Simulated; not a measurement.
# SCF log, TiO

The cell (4 atoms) is TiO as a measured crystal structure (space group Fm-3m, primitive cell doubled). The computed pressure is over 10 GPa in size, so the cell is far from the computed equilibrium volume. Source: COD entry 9008749, which need not be the ambient phase.

Method: development build ahead of 0.2.0, DFT, PBE, PAW, plane waves, scalar-relativistic.

The input:

```yaml
crystal:
  lattice:
    - [-2.0883, -2.0883, -4.1766]
    - [2.0883, -2.0883, 0.0]
    - [-2.0883, -2.0883, 0.0]
  atoms:
    - { symbol: Ti, position: [0.0, 0.0, 0.0] }
    - { symbol: Ti, position: [0.5, 0.5, 0.0] }
    - { symbol: O, position: [0.0, 0.5, 0.5] }
    - { symbol: O, position: [0.5, 0.0, 0.5] }
hamiltonian:
  xc: pbe
  pseudopotentials: { kind: paw }
basis:
  ecutwfc: 420
kpoints:
  mp_grid: { grid: [5, 6, 8] }
scf:
  occupations: { method: fermi_dirac, width: 0.05 }
  lower_state_search: "off"
output:
  forces: true
  stress: true
```

Program output, abridged:

```
Warning: crystal.symmetry: narrowed to the stabiliser of the k-point mesh — unitary ops 32 → 8; excluded 24 operations that carry a point of the 5×6×8 mesh (shift [0, 0, 0]) off the mesh (the run samples exactly the mesh kpoints.mp_grid names, as under crystal.symmetry.detect: false, and its converged state has the mesh's symmetry, not the crystal's; [...]
Pseudopotentials: kind: paw
Pseudopotential: Ti, paw, valence charge 12, recommended cutoff 420 eV (normal), Ti.paw
Pseudopotential: O, paw, valence charge 6, recommended cutoff 420 eV (normal), O.paw
Functional definition: PBE
Crystal: 4 atoms, lattice volume = 36.428 Å³
Basis set: ecut = 420 eV, 681 PW (Γ), exchange–correlation on 72×40×40 points (8 copies of the dense FFT grid, shifted against one another)
Bands: 22, of which v1, the nominal top of the filled ones, is band 18 counted from 1 (17 counted from 0)
Symmetry: 8 space group operations
k-points: 84 of 240
Non-local potential: Ti, projectors of the file, l = 0: 3, l = 1: 2, l = 2: 3, l = 3: 1
Non-local potential: O, projectors of the file, l = 0: 2, l = 1: 2, l = 2: 1
Initial density: superposition of atomic densities (neutral atoms: chi_scale 0, normalization atom), corrected by the library's trained network
Initial wavefunctions: pseudopotential atomic-orbital guess
Functional: x = pbe(κ = 0.804, μ = 0.2195149727645171), c = pbe(β = 0.06672455060314922)
SCF iter   1: F=—  HF=-6138.229413 eV  |F-HF|=—  |Δ(HF+E_count)|=         —  Δρ=4.72e-3  dr2=8.11e-3  ethr=1.77e-3  ⟨swp⟩=4.8  Hψ=15712  notcnv=0
automatic band count: the SCF goes on with 26 bands, as 22 were too few: the levels above may hold too much charge
preconditioner: auto → Kerker (q_TF=auto, 2.723 Å⁻¹)  [metal: Δε(μ)=0.022 eV  Ē_g=11.267 eV  σ=0.050 eV  W_gap=0.11  n_scr=14 (ndim 8)  ℏωp=27.5 eV  f_vac=0.000  D(μ)=2.00/eV (n_scr^D=20)]
SCF iter   2: F=—  HF=-6138.228079 eV  |F-HF|=—  |Δ(HF+E_count)|=   1.33e-3  Δρ=2.55e-3  dr2=2.38e-3  ethr=2.25e-5  ⟨swp⟩=1.1  Hψ=2863  notcnv=0  defer=1
SCF iter   3: F=—  HF=-6138.227783 eV  |F-HF|=—  |Δ(HF+E_count)|=   2.96e-4  Δρ=4.06e-4  dr2=4.55e-5  ethr=6.61e-6  ⟨swp⟩=1.9  Hψ=2624  notcnv=0  defer=1
SCF iter   4: F=—  HF=-6138.227834 eV  |F-HF|=—  |Δ(HF+E_count)|=   5.11e-5  Δρ=6.29e-5  dr2=5.00e-7  ethr=1.26e-7  ⟨swp⟩=2.2  Hψ=2895  notcnv=0  defer=1
iter 5 did not close the SCF: its close was put off for the readings that it lacked (scf_convergence_deferred on its scf_iter line)
SCF iter   5: F=-6138.227835 eV  HF=-6138.227835 eV  |F-HF|=4.96e-9  |Δ(HF+E_count)|=   4.58e-7  Δρ=7.71e-6  dr2=1.08e-8  ethr=1.39e-9  ⟨swp⟩=2.4  Hψ=3188  notcnv=0  defer=1
SCF iter   6: F=-6138.227835 eV  HF=-6138.227835 eV  |F-HF|=1.00e-10  |Δ(HF+E_count)|=   6.92e-9  Δρ=1.85e-6  dr2=7.75e-10  ethr=2.99e-11  ⟨swp⟩=1.0  Hψ=6185  notcnv=0
SCF 1 converged in 6 iterations: F = -6138.227835 eV  dr2 = 7.75e-10
  greatest PAW one-centre occupation: 0.999 electrons in one spin orbital (limit 2), on the Ti atom at site 1 (counted from 0), in its partial waves of l = 0
SCF converged after 6 iterations
Free energy (F): -6138.227835 eV
Harris-Foulkes:  -6138.227835 eV  (|F-HF|=1.00e-10)
Internal energy: -6138.211072 eV  (E = F + TS)
E sigma→0 (E₀):  -6138.219453 eV
Entropy (-TS):   -0.016763 eV (-4.191 meV/atom)
Fermi energy:    18.935824 eV
--- Per-component energies (eV) ---
  E_band       = -149.604728
  E_kinetic    = 912.512806
  E_local      = -1714.744579  (includes V_loc(G=0)·N_el)
  E_nonlocal   = 115.382384
  E_hartree    = 697.004113
  E_xc         = -347.400297
  E_vxc        = -439.193560  (∫ρ·V_xc dr)
  E_paw        = -2414.655418  (= ΣΔE_a)
  E_vpaw       = -417.574794  (= ΣTr[D̂ρ^β])
  E_aug_tail   = 0.005199  (compensation charges beyond the density's cutoff)
  E_ewald      = -3386.315279
  E_smearing   = -0.016763  (= −TS)
  E_closure    = 0.000000  (closes the sum)
  Σ components = -6138.227835   (vs F -6138.227835, Δ=0.00e0)
--- Forces (eV/Å), atoms counted from 1 ---
  atom   1  Ti     0.00000000    -0.00000000    -0.00000000
  atom   2  Ti    -0.00000000    -0.00000000    -0.00000000
  atom   3  O     -0.00000000    -0.00000000     0.00000000
  atom   4  O     -0.00000000    -0.00000000    -0.00000000
  max |Σ_I F_I| component: 6.55e-29 eV/Å
--- Stress (GPa, compression-positive) ---
       18.966519      -1.687966       0.314872
       -1.687966      18.966519       0.314872
        0.314873       0.314873      20.157322
  P = ⅓ Tr σ = 19.3635 GPa (193.635 kbar)
```

A semilocal functional without U tends to delocalise d and f electrons, and can give a metal where the real compound is an insulator. The mesh has less symmetry than the lattice, which lowers the symmetry of the run.

The run took 2.3 s on 2 threads of AMD EPYC 7R43 64-Core Processor (shared host), peak memory 0.5 GiB.
